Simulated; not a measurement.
All cells below were computed with r2SCAN (plane-wave PAW, no spin polarisation, atoms fixed as given).

Problem. Which of them gave these results: gap on the mesh 3.37 eV, pressure -1.0 GPa, largest force 0.31 eV/Å, largest positive Bader charge +1.69 e?
A.
Cs2NaSbCl6 (500 eV, 4×4×4 mesh on the cell that ran, as a rule the primitive one, fermi-dirac 0.1 eV)
```cif
data_structure
_symmetry_space_group_name_H-M 'Fm-3m'
_symmetry_Int_Tables_number 225
_cell_length_a 10.8751
_cell_length_b 10.8751
_cell_length_c 10.8751
_cell_angle_alpha 90.000
_cell_angle_beta 90.000
_cell_angle_gamma 90.000
_cell_volume 1286.19
loop_
_atom_site_label
_atom_site_type_symbol
_atom_site_symmetry_multiplicity
_atom_site_Wyckoff_symbol
_atom_site_fract_x
_atom_site_fract_y
_atom_site_fract_z
_atom_site_occupancy
Na1 Na 4 a 0.00000 0.00000 0.00000 1
Sb1 Sb 4 b 0.50000 0.00000 0.00000 1
Cs1 Cs 8 c 0.25000 0.75000 0.75000 1
Cl1 Cl 24 e 0.25230 0.00000 0.00000 1
```
B.
AlCl3 (500 eV, 5×5×5 mesh on the cell that ran, as a rule the primitive one, fermi-dirac 0.1 eV)
Space group C2/m (No. 12). a = 5.927 Å, b = 10.256 Å, c = 6.161 Å, α = 90.00°, β = 108.25°, γ = 90.00°
```tsv
atom	site	symmetry	x	y	z
Cl	8j	1	0.2482	0.1787	0.7752
Cl	4i	m	0.2147	0.0000	0.2263
Al	4g	2	0.5000	0.6662	0.0000
```
C.
YBRh3 (500 eV, 6×6×6 mesh on the cell that ran, as a rule the primitive one, tetrahedron)
```cif
data_structure
_symmetry_space_group_name_H-M 'Pm-3m'
_symmetry_Int_Tables_number 221
_cell_length_a 4.2349
_cell_length_b 4.2349
_cell_length_c 4.2349
_cell_angle_alpha 90.000
_cell_angle_beta 90.000
_cell_angle_gamma 90.000
_cell_volume 75.95
loop_
_atom_site_label
_atom_site_type_symbol
_atom_site_symmetry_multiplicity
_atom_site_Wyckoff_symbol
_atom_site_fract_x
_atom_site_fract_y
_atom_site_fract_z
_atom_site_occupancy
Rh1 Rh 3 c 0.00000 0.50000 0.50000 1
B1 B 1 b 0.50000 0.50000 0.50000 1
Y1 Y 1 a 0.00000 0.00000 0.00000 1
```

Solution. A. The others gave YBRh3: no gap, -7.6 GPa; AlCl3: gap 5.99 eV, 1.0 GPa.

Origins: YBRh3, a known structure type with other elements, at an estimated volume; Cs2NaSbCl6, a known structure type with other elements, at an estimated volume; AlCl3, a database entry at a rescaled volume. Caveats for one or more cells: empty levels are not fully converged; many states at the Fermi level without spin polarisation, so a magnetic state may lie lower; no spin-orbit coupling, which can shift this gap by tenths of an eV.

Timing: 3 timed runs behind this (inputs of 5 to 10 atoms) took 68 s to 3.5 min of wall time each, on one thread (processor not recorded). The program was a development build.
